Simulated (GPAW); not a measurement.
Runs of GPAW 26.7.0 on TaS2. The structure is hexagonal, space group P6_3/mmc (No. 194). Conventional cell: a = 3.339 Å, b = 3.339 Å, c = 12.551 Å, α = 90.00°, β = 90.00°, γ = 120.00°. Around Ta (site symmetry -6m2) lie 6 S at 2.47 Å. S (site symmetry 3m) is surrounded by 3 Ta at 2.47 Å. The cell is a database's computed one.

```csv
task,level,potentials or basis,spin,cell,k mesh,eigensolver,optimizer,fmax,max steps,band path,mesh quality,gap on the mesh (eV),pressure (GPa),relaxed volume (Å³/atom),largest force (eV/Å)
relaxation of cell and atoms,OLYP+D3,"PAW data sets generated in the run's folder for this functional, pw",off,relaxed,6 × 6 × 2,davidson,FIRE,0.02 eV/Å,40,-,coarse,none,0.0,17.67,-
relaxation of cell and atoms,AM05+D4,"PAW data sets generated in the run's folder for this functional, pw",off,relaxed,6 × 6 × 2,-,LBFGS,0.01 eV/Å,40,-,coarse,none,0.0,18.40,-
band structure,PBEint,"PAW data sets generated in the run's folder for this functional, pw","SOC, no magnetisation",as given,6 × 6 × 2,-,-,-,-,"GMKGALHA,LM,KH",coarse,-,-1.2,-,(a)
relaxation of cell and atoms,revPBE+D4,"the program's PAW data sets (release 1.2.1) made for this functional, pw",off,relaxed to -2 GPa,6 × 6 × 2,-,BFGS,0.05 eV/Å,60,-,coarse,none,-1.9,-,0.03
band structure,LDA,"the program's PAW data sets (release 1.2.1) made for this functional, pw","SOC, no magnetisation",as given,6 × 6 × 2,-,-,-,-,"GMKGALHA,LM,KH",coarse,-,(b),-,0.23
relaxation of cell and atoms,revPBE+D3(BJ),"the program's PAW data sets (release 1.2.1) made for this functional, pw",off,relaxed,6 × 6 × 2,-,LBFGS,0.02 eV/Å,40,-,coarse,none,0.0,17.59,-
phonons,optB88-vdW,"GPAW PAW data sets (gpaw-data 1.2.1), pw",off,atoms relaxed,9 × 9 × 3,-,-,-,-,-,not flagged,none,-,-,-
```

Alike in all rows: cutoff (eV) 600; smearing fermi-dirac 0.05 eV.

Fill in the values left out.

(a) 0.10; (b) -5.5.

Caveats: some runs use coarse meshes; the real-space grid changes only in steps as the cell moves (some runs); spin-orbit coupling was added after a scalar SCF, so levels and gaps hold it while energy, forces, pressure and moments don't (some runs); this program's spin-orbit splittings come out too wide for heavy elements (some runs); the PAW data sets were made with another functional, which shifts forces and pressure a little (some runs).

A k mesh can miss the band edges, and rows without SOC leave out spin-orbit coupling on Ta.

A gap of «none» marks a metal or a gap under the smearing width.

Runs at the PBE level aren't shown here.

Wall times: PBEint band structure (6 atoms), 4.4 min; LDA band structure (6 atoms), 5.1 min; revPBE+D4 cell relaxation (6 atoms), 8.5 min; revPBE+D3(BJ) cell relaxation (6 atoms), 9.2 min; AM05+D4 cell relaxation (6 atoms), 15 min; OLYP+D3 cell relaxation (6 atoms), 18 min; optB88-vdW phonon run, 35 min. They ran on one thread of Arm Neoverse V1 or Arm Neoverse V2. This isn't a like-for-like benchmark. The hosts were shared with other jobs.
